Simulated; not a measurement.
This YbSi2Os2 structure is the end of a relaxation. The cell was found by a structure search, and a cell as deposited in COD relaxes into it.

Computed with an electronic-structure code, DFT PBE, scalar-relativistic, plane waves, PAW. Cutoff 420 eV, Γ-centred mesh, Gaussian smearing, no spin polarisation.

```
Yb Si Os
1.0
    -2.07794    2.07794    4.88501
     2.07794   -2.07794    4.88501
     2.07794    2.07794   -4.88501
Yb Si Os
1 2 2
Direct
  0.00000 0.00000 0.00000
  0.62750 0.62750 0.00000
  0.37250 0.37250 0.00000
  0.25000 0.75000 0.50000
  0.75000 0.25000 0.50000
```

Formation energies are uncorrected and refer to the elements' standard structures at the same level.

Task: What space group does it have?

Result: I4/mmm (No. 139). Conventional cell: a = 4.156 Å, c = 9.770 Å. Yb has 8 Si at 3.19 Å, 8 Os at 3.21 Å and 2 Si at 3.64 Å; around Si lie 4 Os at 2.40 Å, 1 Si at 2.49 Å, 4 Yb at 3.19 Å and 1 Yb at 3.64 Å; Os has 4 Si at 2.40 Å, 4 Os at 2.94 Å and 4 Yb at 3.21 Å.

Task: How far does it lie from the elements in energy?

Result: −0.58 eV/atom. Whether it is stable depends on the other phases of the system, which aren't compared here.

Task: Is it a metal?

Result: Yes, bands cross the Fermi level on the 10×10×10 mesh.

The last run used a 10×10×10 mesh for its 5-atom cell and Gaussian smearing of 0.10 eV. These runs have no spin–orbit coupling, which can matter for Os. The 4f shell of Yb is treated without a Hubbard U. Trial moments died out on the coarse mesh, so the last step has no spin; another magnetic start might hold. A later test with randomly moved atoms came back to the same energy, though modes that don't fit the test's cell weren't probed.

Wall times with 5 atoms in the input, where recorded: PBE single point, 26 s; PBE cell relaxation (4 runs), 13 to 39 s each. They ran on one thread of Intel Xeon 6975P-C (Granite Rapids). Launch command: `dft run input.yaml --threads 1 --pin off --max-ram 2560MiB --backend cpu --events-out ev --progress --plain --runs-dir out`. Each time covers all that its run computed. The hosts were shared with other jobs. The program was a development build.
